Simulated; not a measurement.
# PbSe (Clausthalite) (Fm-3m): further runs

One crystal, PbSe (Clausthalite), is run at these levels: PBEsol, PBE, LDA; tasks: phonons, elastic constants, band structure.

Everything below comes from runs of the program. Logs are shortened: lines on timing, memory, paths and dates and some standing lists are left out, and cuts for length are marked.

**The experiment to reproduce.**

A printed reference work, monograph reports, for a bulk crystal of PbSe: band gap 0.15 eV (direct) at 4.2 K; band gap 0.28 eV (direct) at 300 K.

How close the calculation comes is told below.

## (1) Starting point

Symmetry: Fm-3m, No. 225, cubic system. The conventional cell has a = 6.121 Å, b = 6.121 Å, c = 6.121 Å, α = 90.00°, β = 90.00°, γ = 90.00°. Pb (site symmetry m-3m) is surrounded by 6 Se at 3.06 Å. Se (site symmetry m-3m) is surrounded by 6 Pb at 3.06 Å.

## (2) Phonons, PBEsol

input.yaml

```yaml
crystal:
  lattice:
    - [0.0, 3.06065, 3.06065]
    - [3.06065, 0.0, 3.06065]
    - [3.06065, 3.06065, 0.0]
  atoms:
    - { symbol: Pb, position: [0.0, 0.0, 0.0] }
    - { symbol: Se, position: [0.5, 0.5, 0.5] }
hamiltonian:
  xc: pbesol
  pseudopotentials: { kind: paw }
kpoints:
  mp_grid: { grid: [6, 6, 6] }
scf:
  occupations: { method: fermi_dirac, width: 0.05 }
phonons:
  method: dfpt
  qmesh: [2, 2, 2]
  temperatures: { t_max: 1000, t_step: 100 }
  qpath:
    path:
      - [[0.0, 0.0, 0.0], [0.5, 0.0, 0.5], [0.5, 0.25, 0.75], [0.375, 0.375, 0.75], [0.0, 0.0, 0.0], [0.5, 0.5, 0.5], [0.625, 0.25, 0.625], [0.5, 0.25, 0.75], [0.5, 0.5, 0.5], [0.375, 0.375, 0.75]]
      - [[0.625, 0.25, 0.625], [0.5, 0.0, 0.5]]
    npoints: 8
```

Potentials or basis: built-in PAW.

On the command line:

```bash
$ dft run input.yaml --threads 2 --pin off --max-ram 5632MiB --backend cpu --events-out ev --progress --plain --runs-dir out
```

The log of the run:

```text
Warning: RAYON_NUM_THREADS=2 ignored (pool sized by the plan → 2); use --threads N
Engine: dft, aarch64-unknown-linux-gnu
Pseudopotentials: kind: paw
Pseudopotential: Pb, paw, valence charge 14, recommended cutoff 420 eV (normal), Pb.paw
Pseudopotential: Se, paw, valence charge 16, recommended cutoff 420 eV (normal), Se.paw
Functional definition: PBEsol
  exchange = pbesol_x
  correlation = pbesol_c
Crystal: 2 atoms, lattice volume = 57.342 Å³
Basis set: ecut = 420 eV, 1139 PW (Γ), exchange–correlation on 60×60×60 points (8 copies of the dense FFT grid, shifted against one another)
Bands: 19, of which v1, the nominal top of the filled ones, is band 15 counted from 1 (14 counted from 0)
Symmetry: 48 space group operations
k-points: 16 of 216
Non-local potential: Pb, projectors of the file, l = 0: 2, l = 1: 2, l = 2: 2, l = 3: 2
Non-local potential: Se, projectors of the file, l = 0: 2, l = 1: 2, l = 2: 3, l = 3: 1
PAW form: soft (Blöchl's): semilocal exchange-correlation on the pseudo side does not see the compensation charge
PAW frozen core: Pb, regenerated for the run's functional, and the local potential with it (the file was generated under x = pbe(κ = 0.804, μ = 0.2195149727645171), c = pbe(β = 0.06672455060314922))
PAW frozen core: Se, regenerated for the run's functional, and the local potential with it (the file was generated under x = pbe(κ = 0.804, μ = 0.2195149727645171), c = pbe(β = 0.06672455060314922))
PAW one-centre angular grid: Pb, 590 points (default); XC on 64 Gauss nodes
PAW one-centre angular grid: Se, 590 points (default); XC on 64 Gauss nodes
Initial density: superposition of atomic densities (neutral atoms: chi_scale 0, normalization atom), corrected by the library's trained network
Initial wavefunctions: pseudopotential atomic-orbital guess
Functional: x = pbesol(κ = 0.804, μ = 0.12345679012345678), c = pbesol(β = 0.046)
SCF iter   1: F=—  HF=-17180.222472 eV  |F-HF|=—  |Δ(HF+E_count)|=         —  Δρ=2.61e-3  dr2=7.70e-3  ethr=1.77e-3  ⟨swp⟩=6.1  Hψ=1473  notcnv=0
preconditioner: auto → none  [insulator: Δε(μ)=0.169 eV  Ē_g=15.222 eV  σ=0.050 eV  W_gap=0.69  n_scr=14 (ndim 8)  ℏωp=21.9 eV  f_vac=0.019  D(μ)=0.19/eV (n_scr^D=0)  ε∞_Penn≈3.1]
SCF iter   2: F=—  HF=-17180.219318 eV  |F-HF|=—  |Δ(HF+E_count)|=   3.15e-3  Δρ=1.24e-3  dr2=1.09e-3  ethr=2.57e-5  ⟨swp⟩=2.0  Hψ=573  notcnv=0
SCF iter   3: F=—  HF=-17180.218980 eV  |F-HF|=—  |Δ(HF+E_count)|=   3.37e-4  Δρ=3.81e-4  dr2=6.10e-5  ethr=3.63e-6  ⟨swp⟩=3.0  Hψ=548  notcnv=0
SCF iter   4: F=—  HF=-17180.218992 eV  |F-HF|=—  |Δ(HF+E_count)|=   1.12e-5  Δρ=1.25e-4  dr2=4.57e-6  ethr=2.03e-7  ⟨swp⟩=3.0  Hψ=551  notcnv=0
SCF iter   5: F=—  HF=-17180.218998 eV  |F-HF|=—  |Δ(HF+E_count)|=   6.62e-6  Δρ=2.62e-5  dr2=3.68e-7  ethr=1.52e-8  ⟨swp⟩=2.0  Hψ=541  notcnv=0
SCF iter   6: F=—  HF=-17180.218993 eV  |F-HF|=—  |Δ(HF+E_count)|=   4.94e-6  Δρ=5.82e-6  dr2=1.77e-8  ethr=1.23e-9  ⟨swp⟩=2.0  Hψ=544  notcnv=0
SCF iter   7: F=—  HF=-17180.218993 eV  |F-HF|=—  |Δ(HF+E_count)|=   9.60e-9  Δρ=7.93e-7  dr2=2.44e-10  ethr=5.90e-11  ⟨swp⟩=2.0  Hψ=544  notcnv=0
SCF iter   8: F=-17180.218993 eV  HF=-17180.218993 eV  |F-HF|=7.28e-12  |Δ(HF+E_count)|=  8.00e-11  Δρ=8.46e-8  dr2=3.89e-12  ethr=1.00e-12  ⟨swp⟩=4.0  Hψ=1444  notcnv=0
SCF 1 converged in 8 iterations: F = -17180.218993 eV  dr2 = 3.89e-12
Initial density: read from a saved state, or passed on in memory by an earlier SCF of this step, an earlier step, the calling program or the single point that the run made first
iter 1 solved again at ethr=1.10e-7 eV; its pass at ethr=3.10e-3 eV (dr2=3.30e-5 eV) is discarded
SCF iter   1: F=—  HF=-17180.218994 eV  |F-HF|=—  |Δ(HF+E_count)|=         —  Δρ=2.83e-7  dr2=4.20e-11  ethr=1.10e-7  ⟨swp⟩=3.1  Hψ=2303  notcnv=0
eigensolver tolerance schedule: the retry pair's looser diagonalisation over-reported the residual by 785141.45 of it (diagonalisation noise at an unbounded share of the residual, at the tolerance the schedule requests for it); recorded, not acted on — ethr = c·dr2/N_el stays at c = 1.0e-1
preconditioner: auto → none  [insulator: Δε(μ)=0.202 eV  Ē_g=15.233 eV  σ=0.050 eV  W_gap=0.77  n_scr=14 (ndim 8)  ℏωp=21.9 eV  f_vac=0.019  D(μ)=0.15/eV (n_scr^D=0)  ε∞_Penn≈3.1]
SCF iter   2: F=—  HF=-17180.218993 eV  |F-HF|=—  |Δ(HF+E_count)|=   2.74e-7  Δρ=1.55e-7  dr2=1.26e-11  ethr=1.00e-12  ⟨swp⟩=3.6  Hψ=798  notcnv=0
SCF iter   3: F=-17180.218993 eV  HF=-17180.218993 eV  |F-HF|=7.28e-12  |Δ(HF+E_count)|=  1.82e-11  Δρ=9.18e-8  dr2=4.13e-12  ethr=1.00e-12  ⟨swp⟩=4.8  Hψ=1001  notcnv=0
SCF 2 converged in 3 iterations: F = -17180.218993 eV  dr2 = 4.13e-12
k-points: 30 of 216 (irreducible under 8 space group operations, time reversal used)
iter 1 solved again at ethr=1.01e-7 eV; its pass at ethr=3.10e-3 eV (dr2=3.03e-5 eV) is discarded
SCF iter   1: F=—  HF=-17180.218529 eV  |F-HF|=—  |Δ(HF+E_count)|=         —  Δρ=1.08e-4  dr2=9.68e-6  ethr=1.01e-7  ⟨swp⟩=3.1  Hψ=3847  notcnv=0  defer=50
preconditioner: auto → none  [insulator: Δε(μ)=0.202 eV  Ē_g=15.233 eV  n_scr=14 (ndim 8)  ℏωp=21.9 eV  f_vac=0.019  ε∞_Penn≈3.1]
SCF iter   2: F=—  HF=-17180.218529 eV  |F-HF|=—  |Δ(HF+E_count)|=   2.37e-8  Δρ=4.60e-5  dr2=9.28e-7  ethr=3.23e-8  ⟨swp⟩=2.0  Hψ=720  notcnv=0  defer=36
SCF iter   3: F=—  HF=-17180.218529 eV  |F-HF|=—  |Δ(HF+E_count)|=   1.31e-7  Δρ=2.57e-5  dr2=2.69e-7  ethr=3.09e-9  ⟨swp⟩=2.0  Hψ=1020  notcnv=0  defer=21
SCF iter   4: F=—  HF=-17180.218529 eV  |F-HF|=—  |Δ(HF+E_count)|=   9.34e-9  Δρ=6.29e-6  dr2=1.73e-8  ethr=8.95e-10  ⟨swp⟩=2.2  Hψ=665  notcnv=0  defer=21
SCF iter   5: F=—  HF=-17180.218529 eV  |F-HF|=—  |Δ(HF+E_count)|=  7.20e-10  Δρ=9.02e-7  dr2=3.29e-10  ethr=5.75e-11  ⟨swp⟩=2.9  Hψ=1011  notcnv=0  defer=22
SCF iter   6: F=-17180.218529 eV  HF=-17180.218529 eV  |F-HF|=0.00e0  |Δ(HF+E_count)|=  1.35e-10  Δρ=6.27e-8  dr2=1.76e-12  ethr=1.00e-12  ⟨swp⟩=5.0  Hψ=2003  notcnv=0
SCF 3 converged in 6 iterations: F = -17180.218529 eV  dr2 = 1.76e-12
NSCF: frozen V_eff on 12 k-points
DFPT response loops at Γ: preconditioner auto → Resta (q_TF=auto, 2.449 Å⁻¹)  ε∞=17.3 (no band partly filled); β = 1.00, the filter's whole step (`scf.mixing.beta` (0.50) is not read by the response loops at its default; to damp them type it under 1.00, their step now; it binds the ground state too); Broyden in place of MSR1
── the response to a field inside a basis, on 10×10×10 k-points: an SCF that follows is theirs, and a resumed run solves both again ──
Bands: 16, of which v1, the nominal top of the filled ones, is band 15 counted from 1 (14 counted from 0)
k-points: 110
Initial density: handed on by an earlier stage of this run
Initial wavefunctions: pseudopotential atomic-orbital guess (no wavefunctions were taken with the density)
Eigensolver: Dense (110 Hₖ)
SCF iter   1: F=—  HF=-17180.209547 eV  |F-HF|=—  |Δ(HF+E_count)|=         —  Δρ=2.04e-4  dr2=3.90e-5  ethr=1.00e-1
preconditioner: auto → none  [insulator: Δε(μ)=0.225 eV  Ē_g=13.270 eV  n_scr=14 (ndim 8)  ℏωp=21.9 eV  f_vac=0.019  ε∞_Penn≈3.7]
SCF iter   2: F=—  HF=-17180.209539 eV  |F-HF|=—  |Δ(HF+E_count)|=   8.34e-6  Δρ=8.33e-5  dr2=3.38e-6  ethr=1.30e-7
SCF iter   3: F=—  HF=-17180.209538 eV  |F-HF|=—  |Δ(HF+E_count)|=   8.92e-7  Δρ=4.17e-5  dr2=5.86e-7  ethr=1.13e-8
SCF iter   4: F=-17180.209538 eV  HF=-17180.209538 eV  |F-HF|=1.65e-8  |Δ(HF+E_count)|=   1.21e-7  Δρ=1.42e-5  dr2=6.16e-8  ethr=1.95e-9
SCF 1 converged in 4 iterations: F = -17180.209538 eV  dr2 = 6.16e-8
DFPT response loops at Γ: preconditioner auto → Resta (q_TF=auto, 2.449 Å⁻¹)  ε∞=16.4 (no band partly filled); β = 1.00, the filter's whole step (`scf.mixing.beta` (0.50) is not read by the response loops at its default; to damp them type it under 1.00, their step now; it binds the ground state too); Broyden in place of MSR1
NSCF: frozen V_eff on 16 k-points
NSCF: frozen V_eff on 30 k-points
DFPT response loops at q = (0, 0, 0) (fractional): preconditioner auto → Kerker (q_TF=auto, 2.449 Å⁻¹) (partly filled bands, converged f_vac=0.019); β = 1.00, the filter's whole step (`scf.mixing.beta` (0.50) is not read by the response loops under this deck's `scf.mixing.preconditioner`; to damp them name `kerker` or `kerker_dos`, under which they read `scf.mixing.beta`, and type it under 1.00, their step now; both keys bind the ground state too); Broyden in place of MSR1
NSCF: frozen V_eff on 136 k-points
DFPT response loops at q = (0, 0, -0.5) (fractional): mixed as the last ones told, above
NSCF: frozen V_eff on 92 k-points
DFPT response loops at q = (0, -0.5, -0.5) (fractional): mixed as the last ones told, above
SCF converged after 8 iterations
Free energy (F): -17180.218993 eV
Harris-Foulkes:  -17180.218993 eV  (|F-HF|=7.28e-12)
Internal energy: -17180.217654 eV  (E = F + TS)
E sigma→0 (E₀):  -17180.218324 eV
Entropy (-TS):   -0.001339 eV (-0.670 meV/atom)
Fermi energy:    8.967129 eV
--- Per-component energies (eV) ---
  E_band       = -429.995522
  E_kinetic    = 405.900241
  E_local      = -3531.129026  (includes V_loc(G=0)·N_el)
  E_nonlocal   = -240.708084
  E_hartree    = 1640.633039
  E_xc         = -322.816537
  E_vxc        = -231.271603  (∫ρ·V_xc dr)
  E_paw        = -12121.460088  (= ΣΔE_a)
  E_vpaw       = -114.052534  (= ΣTr[D̂ρ^β])
  E_aug_tail   = -0.000508  (compensation charges beyond the density's cutoff)
  E_ewald      = -3011.707258
  E_core_change = 1.070567  (= ΣΔE_core)
  E_smearing   = -0.001339  (= −TS)
  E_closure    = 0.000000  (closes the sum)
  Σ components = -17180.218993   (vs F -17180.218993, Δ=0.00e0)
--- Band table (eV; the first three rows and the last of 16) ---
  k-point 0: bands = ["-38.4273", "-38.4273", "-38.4250", "-38.4250", "-38.4250", "-7.8923", "-7.8923", "-7.8923", "-7.8916", "-7.8916", "-4.7466", "2.5408", "6.9907", "6.9907", "6.9907", "13.5464", "13.5464", "13.5464", "15.3211"]
  k-point 1: bands = ["-38.4273", "-38.4273", "-38.4250", "-38.4250", "-38.4250", "-7.8980", "-7.8980", "-7.8914", "-7.8838", "-7.8838", "-4.5387", "1.8859", "7.0634", "7.0634", "7.4350", "11.9399", "12.4922", "12.4922", "15.0809"]
  k-point 2: bands = ["-38.4273", "-38.4273", "-38.4249", "-38.4249", "-38.4249", "-7.9105", "-7.9105", "-7.8900", "-7.8670", "-7.8670", "-4.0226", "0.6793", "7.2611", "7.2611", "8.1750", "10.1458", "11.1083", "11.1083", "15.8355"]
  k-point 15: bands = ["-38.4274", "-38.4273", "-38.4250", "-38.4249", "-38.4249", "-7.9970", "-7.8956", "-7.8858", "-7.8634", "-7.8465", "-3.2785", "0.9741", "4.2037", "5.0665", "7.2277", "11.7833", "13.1639", "14.3056", "15.3727"]
--- Phonons (Γ-DFPT): 2 representative perturbations + reference (Σ response iterations 6) ---
  ASR residual: 3.059e-6 → 0.000e0 eV/Å²; symmetrization residual: 2.707e-6 eV/Å²
  ASR residual per site (eV/Å²): 7.79e-7 3.06e-6
  Γ frequencies (cm⁻¹): 0.00 0.00 0.00 10.87 10.87 10.87
  Unit cell's response to a homogeneous field: 3 representative field directions (Σ response iterations 15)
  ε∞ (high-frequency dielectric tensor):
       24.308118    -0.000000     0.000000
       -0.000000    24.308118    -0.000000
        0.000000    -0.000000    24.308118
  ε⁰ (static dielectric tensor): not given — the deck does not say what the cell's rigid motions are, and on a molecule in a box or a wire the rigid rotations would enter the sum over the modes at Γ. For a crystal or a slab, whose only rigid motions are the translations, set phonons.rigid_motions: translations.
  Born effective charges Z* (e; rows j = field, columns β = displacement):
    site 0:
         4.84175    0.00000    0.00000
        -0.00000    4.84175   -0.00000
        -0.00000    0.00000    4.84175
    site 1:
        -4.84175   -0.00000   -0.00000
         0.00000   -4.84175    0.00000
         0.00000   -0.00000   -4.84175
  Z* charge neutrality: 2.291e-4 e pre-enforcement
  solved inside a basis spanned on the 6×6×6 k-mesh, on 10×10×10 k-points transformed towards the longest dipole: ε∞ is read to err by 1.1e-1, Z* by 4.1e-2 e; Z* is corrected for what the basis lacks
  optical modes at Γ without the LO–TO term, one row a degenerate level:
      ω (cm⁻¹)  modes    IR ((D/Å)²/amu)
         10.87      3            28.3763
  optical modes at Γ + LO–TO along q̂ = [1.0000, 0.0000, 0.0000]:
      ω (cm⁻¹)  modes    IR ((D/Å)²/amu)
         10.87      2            18.9175
        120.80      1             9.4588
  optical modes at Γ + LO–TO along q̂ = [0.0000, 1.0000, 0.0000]:
      ω (cm⁻¹)  modes    IR ((D/Å)²/amu)
         10.87      2            18.9175
        120.80      1             9.4588
  optical modes at Γ + LO–TO along q̂ = [0.0000, 0.0000, 1.0000]:
      ω (cm⁻¹)  modes    IR ((D/Å)²/amu)
         10.87      2            18.9175
        120.80      1             9.4588
--- Phonons (arbitrary-q DFPT): 3 irreducible q on the 2×2×2 mesh ---
  q = [0.0000, 0.0000, 0.0000] (star 1, of the zone-centre solve; hermiticity 2.18e-4, symmetrization 2.92e-10): -0.00 -0.00 0.00 10.87 10.87 10.87
  q = [0.0000, 0.0000, -0.5000] (star 4, 2 solved perturbations on 68 of 216 k-point pairs; hermiticity 1.75e-13, symmetrization 3.54e-12): 54.21 54.21 98.59 121.90 121.90 140.93
  q = [0.0000, -0.5000, -0.5000] (star 3, 4 solved perturbations in 152 linear systems a pass and spin channel, the states on 46 of 216 k-point pairs; hermiticity 1.19e-5, symmetrization 4.12e-12): 31.59 31.59 46.30 63.85 75.20 75.20
  sum rule: each row above includes the acoustic sum rule's correction from the zone centre's row sums; it moved no ω² by more than (0.10 cm⁻¹)²
  mesh force constants: q→R imaginary residual 1.36e-17; ASR residual 3.059e-6 → 0.000e0 eV/Å²; symmetrization residual 3.109e-15 eV/Å²
  interpolated dispersion: 83 rows × 6 modes
  density of states and harmonic sums: on the 18×18×18 q-mesh, interpolated from the force constants of a 2×2×2 supercell (with the dipole–dipole term)
  largest difference from the sums on the solved wave vectors: F 1.05e-2 eV, S 3.65e-5 and C_V 3.22e-5 eV/K
  zero-point energy: 0.029093 eV/cell   skipped modes (ω ≤ 0): 3   left out of the sums: 8.57e-5 of the cell's modes: C_V's classical limit lies that fraction below 3 k_B per atom; for a crystal, a wire or a layer, F and S can be off by more, and a phonons.interpolated_qmesh denser along its periods is the remedy for the sampling
```

Run time: 52 s. Hardware: 2 threads of Arm Neoverse V1, shared host; peak memory 0.71 GiB.

What came out:

```yaml
Free_energy: -17180.2190 eV
Band_gap_on_the_k_mesh: 0.20 eV, direct
Electronic_dielectric_tensor_diagonal: 24.31
Born_charges_mean_of_the_diagonal: Pb +4.84; Se -4.84 e
Highest_phonon_frequency_LO-TO_splitting_left_out: 141 cm⁻¹
```

Phonon frequencies in cm⁻¹ (negative: imaginary):
| q point | frequencies |
| --- | --- |
| (0.000, 0.000, 0.000) | 0 0 0 11 11 11 |
| (0.000, 0.000, -0.500) | 54 54 99 122 122 141 |
| (0.000, -0.500, -0.500) | 32 32 46 64 75 75 |

Electronic dielectric tensor:
```
24.31  0.00  0.00
 0.00 24.31  0.00
 0.00  0.00 24.31
```

Born effective charge tensors (e):
atom 1, Pb
```
4.84 0.00 0.00
0.00 4.84 0.00
0.00 0.00 4.84
```
atom 2, Se
```
-4.84  0.00  0.00
 0.00 -4.84  0.00
 0.00  0.00 -4.84
```

Caveat: the gap is small at this level, which inflates the dielectric constant; spin-orbit coupling is left out, which as a rule narrows the gap of such compounds by several tenths of an eV; the q mesh is small, so phonon branches between its points and thermal values are rough; the PAW data sets come from PBE, with cores solved anew for the run's functional, which leaves a small shift of forces and pressure.

(Part 1 of 2 ends here.)
